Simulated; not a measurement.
Crystal: YbCu2Si2.

```
Yb Cu Si
1.0
    -2.01830    2.01830    4.90160
     2.01830   -2.01830    4.90160
     2.01830    2.01830   -4.90160
Yb Cu Si
1 2 2
Cartesian
  0.0000 0.0000 0.0000
  2.0183 0.0000 2.4508
  0.0000 2.0183 2.4508
  0.0000 0.0000 3.7327
  0.0000 0.0000 6.0705
```

The cell comes from a database or a generator and needn't be the stable form of this composition.

* Program: an electronic-structure code
* Task: relaxation of cell and atoms
* Functional: LDA
* Potentials or basis: built-in PAW
* Cutoff: 420 eV (not typed: the program's choice for these potentials)
* k mesh: 9 × 9 × 9
* Occupations: fermi-dirac, width 0.05 eV
* Spin: collinear spin, ferromagnetic start
* Starting moments: [1.0, 0.6, 0.6, 0.0, 0.0] μB

At the start: volume 15.97 Å³/atom.

Q: Where does the relaxation end?

A: It ends after 6 steps and the volume is 14.68 Å³/atom (-8.1 %); space group I4/mmm (No. 139, to 0.05 Å); moment 0.00 μB per cell.

The path:
| step | energy change (eV) | largest force (eV/Å) | volume (Å³) |
| --- | --- | --- | --- |
| 1 | 0.0000 | 0.2448 | 79.87 |
| 2 | -0.1856 | 0.2170 | 74.91 |
| 3 | -0.1994 | 0.0529 | 73.17 |
| 4 | -0.1999 | 0.0240 | 73.40 |
| 5 | -0.1999 | 0.0007 | 73.41 |
| 6 | -0.1978 | 0.0007 | 73.41 |

Final structure:
```xyz
5
Lattice="-1.9399 1.9399 4.8766 1.9399 -1.9399 4.8766 1.9399 1.9399 -4.8766" Properties=species:S:1:pos:R:3 pbc="T T T"
Yb    0.0000    0.0000    0.0000
Cu    1.9399    0.0000    2.4383
Cu    0.0000    1.9399    2.4383
Si    0.0000    0.0000    3.7246
Si    0.0000    0.0000    6.0286
```

Caveat: the plane-wave basis is chosen anew once the cell has moved, so the energies of steps on either side of that aren't comparable; without U or exact exchange the f levels are misplaced, which can close gaps and shift moments and volumes; the PAW data sets come from PBE, with cores solved anew for the run's functional, which leaves a small shift of forces and pressure; the starting moments weren't kept.

Time and hardware: a run of the LDA cell relaxation behind this (5 atoms in its input) took 91 s of wall time on 2 threads of Intel Xeon 6975P-C (Granite Rapids), with a peak memory of 0.71 GiB. Command: `dft run input.yaml --threads 2 --pin off --max-ram 5632MiB --backend cpu --events-out ev --progress --plain --runs-dir out`. The host was shared with other jobs. The program was a development build.
